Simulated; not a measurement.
A plane-wave DFT run (scalar-relativistic PAW potentials unless the input names others): input and command.

```yaml
crystal:
  lattice:
    - [4.53313, 0.0, 0.0]
    - [0.0, 4.53313, 0.0]
    - [0.0, 0.0, 4.53313]
  atoms:
    - { symbol: na, position: [0.0, 0.5, 0.5] }
    - { symbol: Na, position: [0.5, 0.0, 0.5] }
    - { symbol: Na, position: [0.5, 0.5, 0.0] }
    - { symbol: Br, position: [0.0, 0.0, 0.0] }
    - { symbol: O, position: [0.5, 0.5, 0.5] }
basis:
  ecutwfc: 420
kpoints:
  mp_grid: { grid: [6, 6, 6] }
hamiltonian:
  xc: pbe
scf:
  occupations: { method: gaussian, width: 0.02 }
  max_iter: 60
output:
  forces: true
  eigenvalues: true
  stress: true
```

```bash
dft run input.yaml --threads 1 --pin off --max-ram 2560MiB --backend cpu --events-out ev --progress --plain --runs-dir out
```

Question: Will this input run?

Answer: The program refuses it, because of an unknown element (crystal.atoms[0].symbol: "Na" → "na"). With the sound run's settings it is accepted.

Abridged log:
```
Error: YAML parse error: error: line 7 column 17: `na` is not an element symbol (H … Og, case-exact)
 --> <input>:7:17
  |
5 |     - [0.0, 0.0, 4.53313]
6 |   atoms:
7 |     - { symbol: na, position: [0.0, 0.5, 0.5] }
  |                 ^ `na` is not an element symbol (H … Og, case-exact)
8 |     - { symbol: Na, position: [0.5, 0.0, 0.5] }
9 |     - { symbol: Na, position: [0.5, 0.5, 0.0] }
  |
```